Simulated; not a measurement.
CaBr$_{2}$ (Pnnm), frozen normal mode

Method: DFT PBE, scalar-relativistic, plane waves, PAW. Cutoff 420 eV, Γ-centred 4×4×6 k-points, Gaussian smearing of 0.05 eV. No spin polarisation. Energies are free energies at this smearing, counted from the undisturbed cell; pressure is positive in compression.

The starting cell (relaxed at this level; it needn't be the usual structure):

```
CELL_PARAMETERS angstrom
6.70951 0.00000 0.00000
0.00000 6.96922 0.00000
0.00000 0.00000 4.38714
ATOMIC_POSITIONS crystal
Ca 0.00000 0.00000 0.00000
Ca 0.50000 0.50000 0.50000
Br 0.27560 0.32894 0.00000
Br 0.72440 0.67106 0.00000
Br 0.77560 0.17106 0.50000
Br 0.22440 0.82894 0.50000
```

A zone-centre mode of this cell is frozen in: each atom moves by x times its row below, so x is the largest displacement.
```
atom ux uy uz
 Ca1  0.000  0.000   0.000
 Ca2  0.000  0.000   0.000
 Br3  0.000  0.000  -1.000
 Br4  0.000  0.000   1.000
 Br5  0.000  0.000   0.000
 Br6  0.000  0.000   0.000
```

| x (Å) | ΔE (meV/cell) | force along the mode (eV/Å) | pressure (GPa) | gap on the mesh (eV) |
| --- | --- | --- | --- | --- |
| -0.3000 | 222.9 | 1.53 | 0.6 | 4.52 |
| -0.1500 | 54.5 | 0.73 | 0.1 | 4.56 |
| 0.0000 | 0.0 | 0.00 | 0.0 | 4.55 |
| 0.0375 | 3.4 | -0.18 | 0.0 | 4.55 |
| 0.0750 | 13.5 | -0.36 | 0.0 | 4.55 |
| 0.1125 | 30.5 | -0.55 | 0.1 | 4.55 |
| 0.1875 | 85.5 | -0.92 | 0.2 | 4.56 |
| 0.2250 | 123.7 | -1.12 | 0.3 | 4.55 |
| 0.2625 | 169.5 | -1.32 | 0.4 | 4.54 |

By symmetry 0.3000 repeats -0.3000, -0.2250 repeats 0.2250, 0.1500 repeats -0.1500, -0.0750 repeats 0.0750 in energy, with the opposite slope along the path.

Cost: 9 runs of about 2.6 core-minutes in all, on Arm Neoverse V2 (shared hosts).